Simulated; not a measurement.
## TiSb2 as a strained film

All numbers below come from DFT PBEsol, scalar-relativistic, plane waves, PAW. (420 eV cutoff, 6×6×6 k-mesh, Gaussian smearing of 0.10 eV, no spin polarisation)

Starting point, cell and atoms relaxed:

```xyz
12
Lattice="6.6350 0.0000 0.0000 0.0000 6.6350 0.0000 0.0000 0.0000 5.7141" Properties=species:S:1:pos:R:3 pbc="T T T"
Ti    0.0000    0.0000    1.4285
Ti    0.0000    0.0000    4.2855
Ti    3.3175    3.3175    4.2855
Ti    3.3175    3.3175    1.4285
Sb    1.0152    4.3327    0.0000
Sb    2.3023    1.0152    0.0000
Sb    2.3023    5.6199    2.8570
Sb    1.0152    2.3023    2.8570
Sb    4.3327    1.0152    2.8570
Sb    5.6199    4.3327    2.8570
Sb    5.6199    2.3023    0.0000
Sb    4.3327    5.6199    0.0000
```

The a-b plane is strained alike in both directions, as on a substrate, while c and the atoms relax within the symmetry that the strain leaves. Stress is positive in compression; energies are free energies at the smearing used, per atom. In a metal the modulus and the response of c depend on the k mesh and the smearing, and in simple metals such as Al they can be off by tens of per cent.

| strain (%) | c (Å) | σ in plane (GPa) | ΔE (meV/atom) |
| --- | --- | --- | --- |
| -2.0 | 5.8183 | 4.20 | 11.47 |
| -1.0 | 5.7565 | 2.20 | 3.14 |
| +0.0 | 5.7141 | 0.10 | 0.00 |
| +1.0 | 5.6573 | -1.70 | 1.90 |

Q: Get the biaxial modulus twice, from the stresses and from the energies of the innermost pair.

A: From stress: M = −Δσ/Δε = (2.20 − (-1.70)) / 0.020 = 195 GPa. Two in-plane directions each store σε/2, so the energy density is Mε²: M = (mean ΔE)/(V ε²) = 2.52 meV / (20.963 Å³ × 0.010²) × 0.16022 GPa Å³/meV = 192 GPa. The two agree.

Q: How does c respond, and up to what thickness can a film with 1 % or 2 % misfit stay coherent on a thick substrate?

A: c answers with ε_c = −0.87 ε. In an isotropic solid that ratio is 2ν/(1 − ν), so ν = r/(2 + r) = 0.30. A film of thickness h stores Mε²h per area, 19.5 mJ/m² per nm at 1 %. The Matthews–Blakeslee balance for pure edge misfit dislocations, h = b/(8πf(1 + ν)) × (ln(h/b) + 1), with b taken as the in-plane vector a = 6.64 Å, solved by iteration, gives 6.7 nm at f = 1 % and 2.3 nm at 2 %. This is an isotropic estimate in which the moduli cancel; the real Burgers vector, glide system, anisotropy and slow kinetics can shift it by a factor of a few, mostly upward.

Wall-clock times with 12 atoms in the input, where recorded: PBEsol single point, 66 s; PBEsol cell relaxation (3 runs), 4 to 5.2 min each. They ran on one thread of Intel Xeon Platinum 8259CL (Skylake/Cascade Lake). Launch command: `dft run input.yaml --threads 1 --pin off --max-ram 2560MiB --backend cpu --events-out ev --progress --plain --runs-dir out`. The times give a sense of scale, and aren't a controlled comparison. The hosts were shared, so the times are rough. The program was a development build.
